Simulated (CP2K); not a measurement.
Runs of CP2K 2026.2 on LaBi. Symmetry: Fm-3m, No. 225, cubic system. The conventional cell has a = 6.565 Å, b = 6.565 Å, c = 6.565 Å, α = 90.00°, β = 90.00°, γ = 90.00°. Bi (site symmetry m-3m) has 6 La at 3.28 Å as nearest neighbours. Around La (site symmetry m-3m) lie 6 Bi at 3.28 Å. 

```csv
level,potentials or basis,smearing,EPS_DEFAULT,NGRIDS,points a segment of the path (NPOINTS),bands added on the path,CUTOFF of the grids,gap on the mesh (eV),pressure (GPa)
PBEsol,"POTENTIAL_UZH Bi GTH-PBE-q5; GTH_POTENTIALS La GTH-PBE-q11; TZVP-MOLOPT-PBE-GTH, TZVP-MOLOPT-SR-GTH basis",fermi-dirac 0.0259 eV,1.0E-9,5,8,6,450 Ry,none,1.5
PBE,"POTENTIAL_UZH Bi GTH-PBE-q5; GTH_POTENTIALS La GTH-PBE-q11; TZVP-MOLOPT-PBE-GTH, TZVP-MOLOPT-SR-GTH basis",fermi-dirac 0.0259 eV,1.0E-10,5,8,4,450 Ry,none,3.1
TB-mBJ,"POTENTIAL_UZH Bi GTH-PBE-q5; GTH_POTENTIALS La GTH-PBE-q11; TZVP-MOLOPT-PBE-GTH, TZVP-MOLOPT-SR-GTH basis",fermi-dirac 0.0259 eV,1.0E-9,4,8,4,675 Ry,none,-
LDA,"GTH_POTENTIALS Bi GTH-PADE-q5, La GTH-PADE-q11; TZVP-MOLOPT-PBE-GTH, TZVP-MOLOPT-SR-GTH basis",fermi-dirac 0.01 eV,1.0E-9,4,10,4,450 Ry,none,-1.5
r2SCAN,"POTENTIAL_UZH Bi GTH-SCAN-q5, La GTH-SCAN-q11; TZVP-MOLOPT-SCAN-GTH, TZVP-MOLOPT-SR-GTH basis",fermi-dirac 0.05 eV,1.0E-10,4,8,6,675 Ry,none,(a)
PBE,"POTENTIAL_UZH Bi GTH-PBE-q5; GTH_POTENTIALS La GTH-PBE-q11; TZVP-MOLOPT-PBE-GTH, TZVP-MOLOPT-SR-GTH basis",fermi-dirac 0.05 eV,1.0E-9,4,10,2,450 Ry,none,3.1
```

Alike in all rows: task band structure; no spin polarisation; cell as given; k mesh 7 × 7 × 7.

Task: Estimate the missing entries.

Result: (a) 2.4.

Caveats: spin-orbit coupling is left out, which moves the levels of the heavy elements; the basis of atomic orbitals isn't converged, which shifts pressures, moduli and gaps; the potentials were made for another functional, which shifts forces and pressure (some runs); this is a model potential without an energy functional, so only levels have meaning (some runs).

A k mesh can miss the band edges, and the runs leave out spin-orbit coupling on Bi, La.

A gap of «none» marks a metal or a gap under the smearing width.

Wall times with 2 atoms in the input: PBEsol band structure, 31 s; LDA band structure, 34 s; PBE band structure (2 runs), 35 to 37 s each; r2SCAN band structure, 2.7 min; TB-mBJ band structure, 3.5 min. They ran on 2 threads of Arm Neoverse V2. Launch command: `OMP_NUM_THREADS=2 cp2k.psmp -i labi_bands.inp -o labi_bands.out`. The times give a sense of scale, and aren't a controlled comparison. The hosts were shared, so the times are rough.
